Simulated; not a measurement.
## Charge transition levels of the Tl on the Si site in Si, term by term

Method: DFT PBE, scalar-relativistic, plane waves, PAW. (420 eV cutoff, 2×2×2 k-mesh, Gaussian smearing of 0.01 eV, collinear spin in charge 0 alone)

Host crystal, relaxed:

```
CELL_PARAMETERS angstrom
0.00000 2.73505 2.73505
2.73505 0.00000 2.73505
2.73505 2.73505 0.00000
ATOMIC_POSITIONS crystal
Si 0.75000 0.75000 0.75000
Si 0.50000 0.50000 0.50000
```

The Tl on the Si site was set at (0.750, 0.750, 0.750) of the host cell, in a supercell of 54 sites (1105 Å³), relaxed at fixed cell in each charge q, from a start with the atoms near it displaced at random. The host's Kohn–Sham gap is 0.61 eV and its static dielectric constant 13.0 (mean). For each charge: the supercell's free energy over the neutral one with q electrons exchanged at the valence band top, F(q) − F(0) + qE_v; the image-charge term; and the term that aligns the potential far from the defect with the host's.

Spin-orbit coupling is left out, which matters for the bands and energies of heavy elements.

```
 q F(q) − F(0) + qE_v (eV) image charge (eV) alignment (eV)
 0                    0.000              0.000           0.000
-1                    0.444              0.155          -0.176
```

Q: Add the terms and find the levels between neighbouring charges, ε(q/q′) = [A(q′) − A(q)]/(q − q′), with and without the two corrections.

A: A(q): 0.000 eV for 0, 0.424 eV for -1.
| level | corrected (eV over E_v) | uncorrected (eV) |
| --- | --- | --- |
| (0/-1) | 0.42 | 0.44 |

As a check, a point charge in a simple cubic cell of this volume has q²αe²/(2εL) = 0.152 q² eV (e² = 14.40 eV Å, α = 2.837, L = 10.34 Å); the shape of the real cell can change it somewhat. The term grows as q², so it pushes donor levels down and acceptor levels up. The program doubts the alignment for q = -1, so levels beside it are uncertain by about that term.

Q: Which of these charges is lowest with the Fermi level at the valence band top, at mid-gap and at the conduction band bottom?

A: The line A(q) + qE_F that lies lowest gives the charge: 0 at E_F = 0.00 eV, 0 at E_F = 0.30 eV, -1 at E_F = 0.61 eV. In charge 0 the cell has partly filled levels, from a carrier spread over the host's bands, a defect level that the small cell broadens into a band, or a degenerate defect level, so the levels beside it are doubtful. Charges beyond those computed could lie lower near the band edges.

Q: The neutral defect forms at 2.16 eV with atoms taken from and returned to the elements. What are the formation energies at those three Fermi levels, and what share of sites would hold the defect at 1200 K with E_F at mid-gap, if the host still stood at that temperature?

A: E_f = E_f(0) + A(q) + qE_F = 2.16, 2.16, 1.98 eV. In the dilute limit the share is exp(−E_f/k_BT) = exp(−2.163/0.1034) = 8.2×10⁻¹⁰, leaving out degeneracy and vibrational entropy. Both elements stand at their elemental potentials, a limit that the host or competing compounds often put out of reach. The small cell and the narrow Kohn–Sham gap leave errors of tenths of an eV or more, which change the share by orders of magnitude.

Cost: 3 runs of about 110 core-minutes in all, on AMD EPYC (Zen 3) (shared hosts).